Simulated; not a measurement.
**InAg$_{3}$: eigenvalues along the path**

```
In Ag
1.0
     4.14400    0.00000    0.00000
     0.00000    4.14400    0.00000
     0.00000    0.00000    4.14400
In Ag
1 3
Cartesian
  0.0000 0.0000 0.0000
  0.0000 2.0720 2.0720
  2.0720 0.0000 2.0720
  2.0720 2.0720 0.0000
```

Atoms are numbered in the order listed.

The cell comes from COD entry 1510013, which wasn't checked; take it as a given geometry.

Spin–orbit coupling is left out, though it moves levels of the heavy atoms by tenths of an eV or more.

Method: DFT, PBE, all-electron LAPW, scalar-relativistic.

Settings: a Γ-centred 9×9×9 k mesh, Fermi–Dirac smearing of 0.03 eV, basis error target 1 meV/atom, no spin polarisation.

Path points, in fractions of the reciprocal vectors: Γ (0.000, 0.000, 0.000), X (0.000, 0.500, 0.000), M (0.500, 0.500, 0.000), R (0.500, 0.500, 0.500). Levels in eV from the Fermi level; bands 17 to 45, counted from the lowest band of the run. The gap is zero.

```
# k(1/Å) point b17 b18 b19 b20 b21 b22 b23 b24 b25 b26 b27 b28 b29 b30 b31 b32 b33 b34 b35 b36 b37 b38 b39 b40 b41 b42 b43 b44 b45
0.000 Γ -14.91 -14.91 -14.88 -14.88 -14.88 -9.52 -6.85 -6.20 -6.20 -6.20 -5.98 -5.98 -4.64 -4.64 -4.64 -4.02 -4.02 -3.68 -3.39 -3.39 -3.39 -0.33 -0.33 -0.33 3.00 4.70 4.70 8.08 8.08
0.095 - -14.91 -14.91 -14.88 -14.88 -14.88 -9.48 -6.83 -6.19 -6.19 -6.19 -5.99 -5.96 -4.66 -4.66 -4.65 -4.04 -4.03 -3.70 -3.45 -3.45 -3.39 -0.61 -0.23 -0.23 3.14 4.71 4.90 7.98 8.04
0.190 - -14.91 -14.90 -14.88 -14.87 -14.87 -9.37 -6.77 -6.18 -6.15 -6.15 -6.01 -5.91 -4.71 -4.71 -4.67 -4.10 -4.03 -3.75 -3.59 -3.59 -3.39 -1.27 0.05 0.05 3.34 4.74 5.53 7.73 7.84
0.284 - -14.91 -14.89 -14.88 -14.87 -14.87 -9.19 -6.68 -6.16 -6.10 -6.10 -6.05 -5.81 -4.79 -4.79 -4.70 -4.20 -4.03 -3.82 -3.79 -3.79 -3.39 -2.05 0.47 0.47 3.43 4.80 6.44 7.38 7.38
0.379 - -14.90 -14.87 -14.87 -14.87 -14.87 -8.94 -6.56 -6.13 -6.12 -6.03 -6.03 -5.69 -4.87 -4.87 -4.74 -4.32 -4.06 -4.00 -4.00 -3.91 -3.39 -2.80 0.99 0.99 3.45 4.89 6.75 6.75 6.79
0.474 - -14.90 -14.87 -14.86 -14.86 -14.86 -8.62 -6.43 -6.23 -6.10 -5.95 -5.95 -5.55 -4.95 -4.95 -4.78 -4.46 -4.20 -4.20 -4.13 -3.97 -3.47 -3.39 1.57 1.57 3.43 5.01 6.05 6.05 6.59
0.569 - -14.89 -14.87 -14.86 -14.86 -14.84 -8.27 -6.49 -6.24 -6.08 -5.87 -5.87 -5.41 -5.01 -5.01 -4.82 -4.58 -4.38 -4.38 -4.25 -3.99 -3.99 -3.39 2.20 2.20 3.39 5.18 5.33 5.33 6.38
0.663 - -14.89 -14.87 -14.86 -14.86 -14.83 -7.93 -6.72 -6.15 -6.06 -5.82 -5.82 -5.28 -5.04 -5.04 -4.84 -4.67 -4.51 -4.51 -4.35 -4.32 -3.99 -3.39 2.82 2.82 3.37 4.64 4.64 5.39 6.04
0.758 X -14.89 -14.87 -14.86 -14.86 -14.83 -7.74 -6.87 -6.11 -6.05 -5.79 -5.79 -5.23 -5.04 -5.04 -4.85 -4.69 -4.56 -4.56 -4.44 -4.40 -4.00 -3.39 3.19 3.19 3.36 4.25 4.25 5.61 5.75
0.853 - -14.89 -14.87 -14.86 -14.86 -14.83 -7.72 -6.84 -6.09 -6.04 -5.80 -5.80 -5.24 -5.11 -5.04 -4.87 -4.64 -4.62 -4.55 -4.40 -4.33 -4.00 -3.42 2.45 3.24 3.67 3.89 4.31 5.91 5.93
0.948 - -14.88 -14.87 -14.86 -14.86 -14.83 -7.67 -6.75 -6.04 -6.01 -5.82 -5.82 -5.28 -5.23 -5.04 -4.90 -4.72 -4.52 -4.51 -4.38 -4.17 -4.01 -3.52 1.59 2.70 3.40 4.24 4.50 6.04 6.70
1.042 - -14.88 -14.87 -14.87 -14.86 -14.82 -7.58 -6.61 -5.95 -5.95 -5.85 -5.85 -5.34 -5.33 -5.04 -4.93 -4.77 -4.50 -4.48 -4.34 -3.99 -3.95 -3.65 0.75 1.72 3.65 4.47 4.80 6.17 7.74
1.137 - -14.88 -14.87 -14.86 -14.86 -14.81 -7.47 -6.43 -5.89 -5.88 -5.87 -5.86 -5.41 -5.39 -5.03 -4.96 -4.78 -4.51 -4.48 -4.38 -3.82 -3.81 -3.77 -0.02 0.78 3.98 4.70 5.20 6.34 8.69
1.232 - -14.89 -14.86 -14.86 -14.86 -14.80 -7.34 -6.25 -5.93 -5.92 -5.79 -5.78 -5.46 -5.40 -5.03 -4.98 -4.76 -4.56 -4.47 -4.46 -4.00 -3.63 -3.52 -0.69 -0.07 4.39 4.95 5.66 6.56 8.47
1.327 - -14.90 -14.86 -14.86 -14.86 -14.79 -7.22 -6.11 -5.98 -5.95 -5.71 -5.70 -5.51 -5.32 -5.02 -4.99 -4.74 -4.65 -4.56 -4.45 -4.16 -3.45 -3.21 -1.25 -0.84 4.85 5.21 6.17 6.84 7.80
1.421 - -14.90 -14.86 -14.86 -14.86 -14.79 -7.14 -6.05 -6.02 -5.98 -5.64 -5.61 -5.55 -5.21 -5.01 -5.00 -4.74 -4.72 -4.66 -4.45 -4.28 -3.29 -2.86 -1.64 -1.47 5.29 5.44 6.67 7.14 7.21
1.516 M -14.91 -14.86 -14.86 -14.86 -14.78 -7.10 -6.03 -6.03 -5.98 -5.62 -5.56 -5.56 -5.17 -5.00 -5.00 -4.77 -4.71 -4.71 -4.44 -4.32 -3.22 -2.63 -1.79 -1.79 5.53 5.54 6.93 6.93 7.35
1.650 - -14.90 -14.86 -14.86 -14.86 -14.79 -7.18 -6.08 -5.97 -5.97 -5.65 -5.61 -5.58 -5.25 -5.10 -4.91 -4.73 -4.66 -4.64 -4.45 -4.24 -3.43 -2.83 -1.76 -1.07 5.05 5.34 6.92 7.00 7.25
1.784 - -14.89 -14.86 -14.86 -14.86 -14.80 -7.44 -6.16 -5.98 -5.88 -5.72 -5.66 -5.54 -5.45 -5.30 -4.70 -4.66 -4.61 -4.47 -4.47 -4.07 -3.86 -2.71 -1.68 0.17 4.08 4.96 7.01 7.20 7.28
1.918 - -14.89 -14.87 -14.86 -14.86 -14.82 -7.90 -6.22 -6.05 -5.89 -5.85 -5.63 -5.53 -5.53 -5.25 -4.65 -4.54 -4.51 -4.45 -4.27 -4.11 -3.88 -2.43 -1.53 1.60 3.04 4.64 7.18 7.45 7.46
2.052 - -14.89 -14.87 -14.87 -14.86 -14.85 -8.41 -6.34 -6.11 -5.95 -5.94 -5.75 -5.74 -5.32 -4.81 -4.79 -4.54 -4.41 -4.19 -4.14 -4.06 -3.72 -2.07 -1.32 2.05 3.09 4.46 7.32 7.40 7.67
2.186 - -14.89 -14.87 -14.87 -14.87 -14.87 -8.87 -6.52 -6.16 -6.04 -5.97 -5.94 -5.80 -5.09 -4.83 -4.58 -4.32 -4.26 -4.11 -3.93 -3.89 -3.58 -1.62 -1.05 1.15 3.94 5.04 6.55 6.65 7.64
2.320 - -14.90 -14.89 -14.87 -14.87 -14.87 -9.22 -6.69 -6.19 -6.12 -6.08 -5.98 -5.89 -4.86 -4.76 -4.61 -4.14 -4.07 -3.89 -3.73 -3.68 -3.48 -1.09 -0.74 0.40 3.78 5.40 5.72 6.51 7.86
2.454 - -14.91 -14.91 -14.88 -14.88 -14.88 -9.45 -6.81 -6.20 -6.18 -6.17 -5.98 -5.96 -4.70 -4.67 -4.63 -4.05 -4.04 -3.72 -3.50 -3.48 -3.41 -0.58 -0.45 -0.13 3.30 4.83 4.99 7.70 8.02
2.588 Γ -14.91 -14.91 -14.88 -14.88 -14.88 -9.52 -6.85 -6.20 -6.20 -6.20 -5.98 -5.98 -4.64 -4.64 -4.64 -4.02 -4.02 -3.68 -3.39 -3.39 -3.39 -0.33 -0.33 -0.33 3.00 4.70 4.70 8.08 8.08
2.752 - -14.91 -14.91 -14.88 -14.88 -14.88 -9.41 -6.79 -6.20 -6.16 -6.16 -5.96 -5.96 -4.75 -4.65 -4.65 -4.05 -4.05 -3.74 -3.53 -3.53 -3.43 -0.54 -0.36 -0.36 3.49 5.00 5.00 7.55 8.00
2.917 - -14.89 -14.89 -14.87 -14.87 -14.87 -9.08 -6.63 -6.19 -6.05 -6.05 -5.90 -5.90 -5.02 -4.68 -4.68 -4.14 -4.14 -3.92 -3.89 -3.89 -3.49 -0.92 -0.45 -0.45 4.60 5.77 5.77 6.43 7.03
3.081 - -14.88 -14.88 -14.87 -14.86 -14.86 -8.57 -6.49 -6.12 -5.93 -5.93 -5.75 -5.75 -5.28 -4.74 -4.74 -4.29 -4.29 -4.23 -4.23 -4.23 -3.53 -1.22 -0.59 -0.59 4.75 5.42 5.42 6.45 7.24
3.245 - -14.88 -14.88 -14.87 -14.84 -14.84 -7.99 -6.56 -5.91 -5.84 -5.84 -5.51 -5.51 -5.22 -4.99 -4.99 -4.57 -4.42 -4.42 -4.33 -4.33 -3.56 -1.39 -0.80 -0.80 3.45 4.18 4.18 8.11 8.69
3.409 - -14.89 -14.89 -14.88 -14.82 -14.82 -7.66 -6.54 -5.84 -5.84 -5.65 -5.39 -5.39 -5.08 -5.08 -4.89 -4.71 -4.44 -4.44 -4.30 -4.30 -3.58 -1.44 -1.13 -1.13 2.15 3.14 3.14 6.65 10.00
3.573 - -14.90 -14.90 -14.90 -14.81 -14.81 -7.72 -6.36 -5.99 -5.99 -5.42 -5.42 -5.20 -5.15 -4.78 -4.78 -4.48 -4.48 -4.11 -4.11 -3.90 -3.60 -1.59 -1.59 -1.37 0.98 2.41 2.41 4.50 11.88
3.737 - -14.91 -14.91 -14.91 -14.80 -14.80 -7.85 -6.25 -6.16 -6.16 -5.39 -5.39 -5.32 -4.72 -4.56 -4.56 -4.46 -4.46 -3.82 -3.82 -3.61 -2.96 -2.13 -2.13 -1.14 0.02 2.01 2.01 2.72 13.02
3.901 R -14.91 -14.91 -14.91 -14.80 -14.80 -7.91 -6.22 -6.22 -6.22 -5.37 -5.37 -5.37 -4.52 -4.52 -4.52 -4.41 -4.41 -3.61 -3.61 -3.61 -2.43 -2.43 -2.43 -0.91 -0.46 1.89 1.89 1.89 13.34
4.035 - -14.91 -14.91 -14.91 -14.80 -14.80 -7.87 -6.23 -6.20 -6.17 -5.39 -5.38 -5.34 -4.63 -4.59 -4.51 -4.48 -4.43 -3.79 -3.75 -3.62 -2.73 -2.36 -2.17 -1.06 -0.14 1.91 2.10 2.41 13.02
4.169 - -14.90 -14.90 -14.90 -14.81 -14.80 -7.77 -6.25 -6.16 -6.02 -5.43 -5.39 -5.23 -4.89 -4.82 -4.68 -4.46 -4.46 -4.16 -3.94 -3.64 -3.19 -2.58 -1.57 -0.87 0.34 1.98 2.83 3.57 12.12
4.303 - -14.89 -14.89 -14.88 -14.82 -14.80 -7.63 -6.28 -6.12 -5.81 -5.54 -5.40 -5.14 -5.11 -5.04 -4.95 -4.63 -4.51 -4.39 -4.09 -3.67 -3.51 -3.07 -0.83 -0.19 0.65 2.10 4.04 5.01 10.61
4.437 - -14.88 -14.88 -14.88 -14.84 -14.81 -7.52 -6.34 -6.12 -5.76 -5.59 -5.41 -5.27 -5.26 -5.21 -5.12 -4.79 -4.56 -4.29 -4.22 -3.72 -3.69 -3.53 0.01 0.68 0.90 2.31 5.54 6.60 8.92
4.571 - -14.87 -14.87 -14.87 -14.86 -14.81 -7.52 -6.46 -6.10 -5.95 -5.55 -5.50 -5.39 -5.32 -5.27 -5.22 -4.61 -4.56 -4.33 -4.17 -3.92 -3.90 -3.68 0.91 1.22 1.65 2.65 7.13 7.37 8.29
4.706 - -14.87 -14.87 -14.86 -14.86 -14.82 -7.61 -6.65 -6.04 -5.98 -5.85 -5.66 -5.29 -5.22 -5.22 -5.06 -4.67 -4.44 -4.43 -4.27 -4.08 -4.06 -3.59 1.70 1.85 2.67 3.14 5.75 7.17 7.75
4.840 - -14.88 -14.87 -14.86 -14.86 -14.83 -7.71 -6.81 -6.08 -6.02 -5.85 -5.76 -5.25 -5.12 -5.09 -4.90 -4.66 -4.55 -4.53 -4.40 -4.28 -4.01 -3.45 2.37 2.73 3.67 3.78 4.41 6.13 6.45
4.974 X -14.89 -14.87 -14.86 -14.86 -14.83 -7.74 -6.87 -6.11 -6.05 -5.79 -5.79 -5.23 -5.04 -5.04 -4.85 -4.69 -4.56 -4.56 -4.44 -4.40 -4.00 -3.39 3.19 3.19 3.36 4.25 4.25 5.61 5.75
6.046 R -14.91 -14.91 -14.91 -14.80 -14.80 -7.91 -6.22 -6.22 -6.22 -5.37 -5.37 -5.37 -4.52 -4.52 -4.52 -4.41 -4.41 -3.61 -3.61 -3.61 -2.43 -2.43 -2.43 -0.91 -0.46 1.89 1.89 1.89 13.34
6.140 - -14.91 -14.91 -14.91 -14.80 -14.80 -7.89 -6.21 -6.21 -6.21 -5.38 -5.38 -5.36 -4.56 -4.56 -4.54 -4.46 -4.41 -3.69 -3.69 -3.63 -2.53 -2.37 -2.37 -1.03 -0.27 1.99 1.99 2.08 13.09
6.235 - -14.91 -14.90 -14.90 -14.81 -14.80 -7.83 -6.19 -6.19 -6.16 -5.38 -5.38 -5.32 -4.65 -4.65 -4.59 -4.59 -4.42 -3.87 -3.87 -3.68 -2.73 -2.22 -2.22 -1.32 0.23 2.29 2.29 2.59 12.34
6.330 - -14.91 -14.89 -14.89 -14.82 -14.79 -7.74 -6.15 -6.15 -6.09 -5.40 -5.40 -5.25 -4.81 -4.78 -4.78 -4.67 -4.42 -4.06 -4.06 -3.77 -2.92 -2.07 -2.07 -1.66 0.89 2.77 2.77 3.28 11.30
6.425 - -14.91 -14.88 -14.88 -14.83 -14.79 -7.62 -6.11 -6.11 -6.00 -5.42 -5.42 -5.16 -5.09 -4.92 -4.92 -4.77 -4.43 -4.23 -4.23 -3.88 -3.05 -1.98 -1.96 -1.96 1.67 3.41 3.41 4.11 10.15
6.519 - -14.91 -14.87 -14.87 -14.84 -14.79 -7.47 -6.07 -6.07 -5.89 -5.46 -5.46 -5.39 -5.05 -5.02 -5.02 -4.88 -4.43 -4.39 -4.39 -4.01 -3.14 -2.26 -1.88 -1.88 2.53 4.19 4.19 5.02 8.97
6.614 - -14.91 -14.86 -14.86 -14.85 -14.79 -7.31 -6.04 -6.04 -5.77 -5.67 -5.51 -5.51 -5.04 -5.04 -5.01 -4.93 -4.54 -4.54 -4.44 -4.14 -3.19 -2.46 -1.83 -1.83 3.47 5.08 5.08 6.00 7.79
6.709 - -14.91 -14.86 -14.86 -14.85 -14.78 -7.16 -6.03 -6.03 -5.89 -5.67 -5.55 -5.55 -5.12 -5.02 -5.02 -4.82 -4.66 -4.66 -4.44 -4.26 -3.22 -2.59 -1.80 -1.80 4.47 6.06 6.06 6.64 7.04
6.804 M -14.91 -14.86 -14.86 -14.86 -14.78 -7.10 -6.03 -6.03 -5.98 -5.62 -5.56 -5.56 -5.17 -5.00 -5.00 -4.77 -4.71 -4.71 -4.44 -4.32 -3.22 -2.63 -1.79 -1.79 5.53 5.54 6.93 6.93 7.35
```

Cost: the run behind this (4 atoms in its input) took 21 s (wall time) on one thread (processor not recorded). The program was a development build.
